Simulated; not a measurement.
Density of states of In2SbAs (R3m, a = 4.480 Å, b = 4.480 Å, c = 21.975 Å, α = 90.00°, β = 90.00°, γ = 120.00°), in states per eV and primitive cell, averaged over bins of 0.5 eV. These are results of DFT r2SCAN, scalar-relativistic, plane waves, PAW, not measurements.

Cutoff 500 eV; k points 12×12×12 on the computed 4-atom cell (Γ-centred); Gaussian smearing, width 0.10 eV; no spin polarisation.

The cell is relaxed at this level. The states (both spins) are summed by tetrahedra on a 18×18×18 mesh at the self-consistent density. Energies are bin centres; the table starts no lower than −8 eV and ends at 6 eV, or lower where the solved bands end.

The gap is zero at this level, with almost no states at the Fermi level.

```tsv
E − E_F (eV)	total	In 5p	Sb 5p	As 4p	In 5s
-5.90	3.38	0.18	0.65	0.85	1.59
-5.40	1.94	0.16	0.45	0.41	0.78
-4.90	0.96	0.08	0.21	0.21	0.35
-4.40	0.62	0.05	0.12	0.15	0.20
-3.90	0.45	0.04	0.06	0.15	0.13
-3.40	1.60	0.52	0.30	0.61	0.10
-2.90	2.89	0.96	0.77	0.96	0.12
-2.40	3.93	1.22	0.95	1.57	0.11
-1.90	3.04	0.85	1.00	1.04	0.08
-1.40	3.04	0.77	1.26	0.90	0.04
-0.90	1.47	0.33	0.75	0.34	0.02
-0.40	0.66	0.12	0.40	0.12	0.00
0.10	0.04	0.01	0.02	0.01	0.01
0.60	0.17	0.04	0.01	0.04	0.05
1.10	0.71	0.18	0.04	0.14	0.22
1.60	1.67	0.51	0.12	0.32	0.43
2.10	3.22	0.94	0.46	0.46	0.78
2.60	2.46	0.70	0.45	0.29	0.56
3.10	2.03	0.81	0.28	0.24	0.32
3.60	2.04	1.09	0.20	0.26	0.18
4.10	3.75	2.08	0.43	0.39	0.16
4.60	3.17	1.70	0.36	0.35	0.11
5.10	3.33	1.60	0.42	0.31	0.12
5.60	2.36	1.07	0.29	0.21	0.08
```

The columns after the total are the main Löwdin projections on the occupied valence shells of the potentials; 3 others are left out. The rest of the total lies in those, in shells that are empty in the free atom, which aren't projected, and between the atoms.

Spin-orbit coupling is left out, which matters for the bands of heavy elements.

Whether In2SbAs exists in this form wasn't checked.

Cost: 3 of the runs behind this needed 40 to 77 s of wall time each, on one thread (processor not recorded). The program was a development build.
